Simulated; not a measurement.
From barrier to diffusion: H in AlGaN2

The calculation used DFT PBE, scalar-relativistic, plane waves, PAW. Settings: 420 eV cutoff, 2×2×2 k-mesh, shifted by half a step, Gaussian smearing of 0.02 eV, no spin polarisation.

Host crystal, relaxed:

```
Al Ga N
1.0
     3.17222    0.00000    0.00000
    -1.58611    2.74722    0.00000
     0.00000    0.00000    5.14278
Al Ga N
1 1 2
Direct
  0.00000 0.00000 0.99930
  0.66667 0.33333 0.49727
  0.66667 0.33333 0.11166
  0.00000 0.00000 0.62817
```

In a supercell of 16 host sites with charge +1, interstitial H hops to an equivalent place, moving 3.17 Å. Climbing-image nudged elastic band at fixed cell; the order of the saddle wasn't checked, and the small cell leaves errors of about a tenth of an eV. Zero-point motion and tunnelling, which matter for H, are left out.

```csv
image,path (Å),E − E(0) (eV)
0,0.00,0.000
1,0.92,0.091
2,1.85,0.966
3,2.77,0.091
4,3.70,0.000
```

Question: What are the barriers forward and back, and what attempt frequency does the shape suggest?

Answer: Forward 0.97 eV, back 0.97 eV, the ends being level. For a sinusoidal profile E_b sin²(πx/l), with the H atom alone moving, ν = (1/l)√(E_b/2m) = 2.1×10¹³ s⁻¹, within an order of magnitude of the customary 10¹³ s⁻¹; a true prefactor needs the vibrations at the minimum and at the saddle.

Question: With ν = 10¹³ s⁻¹, give the forward jump rate along this one path, the wait 1/k for that jump, the diffusivity D ≈ l²k and the distance √(Dt) covered in an hour at 300, 600 and 1000 K, taking the host as solid throughout.

Answer: k = ν exp(−E_b/k_BT):
```csv
T (K),k (1/s),wait (s),D (cm²/s),√(Dt) in 1 h (nm)
300,6.0×10⁻⁴,1663,6.0×10⁻¹⁹,0.47
600,7.8×10⁴,1.3×10⁻⁵,7.8×10⁻¹¹,5294
1000,1.4×10⁸,7.4×10⁻⁹,1.4×10⁻⁷,2.2×10⁵
```

D = l²k holds for six equivalent jumps in three dimensions (z l²k/6) and is a scale otherwise. Long-range transport needs a connected net of such jumps, and traps slow it. D is that of an interstitial already there. An error of 0.1 eV in the barrier changes k by a factor of 48 at 300 K and 3.2 at 1000 K.

Cost: 1 run of about 3.3 core-minutes, on Arm Neoverse V1 (shared hosts).